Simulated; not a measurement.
**MgTe: the effect of functional**

Crystal: MgTe.

```
CELL_PARAMETERS angstrom
4.21429 0.00000 0.00000
-2.10715 3.64969 0.00000
0.00000 0.00000 6.86211
ATOMIC_POSITIONS crystal
Te 0.66667 0.33333 0.75000
Te 0.33333 0.66667 0.25000
Mg 0.00000 0.00000 0.00000
Mg 0.00000 0.00000 0.50000
```

The cell comes from a database or a generator and needn't be the stable form of this composition.

Alike in all runs:

- Program: an electronic-structure code
- Task: band structure
- Potentials or basis: all-electron LAPW, scalar-relativistic
- Cutoff: 152 eV (chosen from the basis error)
- Basis error allowed: 0.002 eV/atom
- k mesh: 7 × 7 × 4
- Occupations: fermi-dirac, width 0.05 eV
- Spin: no spin polarisation

One run gave: gap on the mesh 1.61 eV; pressure -0.1 GPa. Which functional did it use?
A. PBEsol
B. r2SCAN
C. LDA

B.

```csv
functional,gap on the mesh (eV),pressure (GPa)
LDA,0.98,-2.6
PBEsol,1.05,-1.1
r2SCAN,1.61,-0.1
```

Caveats: spin-orbit coupling is left out, which moves the levels of the heavy elements; the mesh misses the band edges, which the band path finds closer together.

Runs at the PBE level aren't shown here.

Wall time of the runs with 4 atoms in the input: PBEsol band structure, 11 s; LDA band structure, 13 s; r2SCAN band structure, 15 s. They ran on 2 threads of Intel Xeon at 2.7 GHz. The times give a sense of scale, and aren't a controlled comparison. The hosts were shared, and the program was a development build.
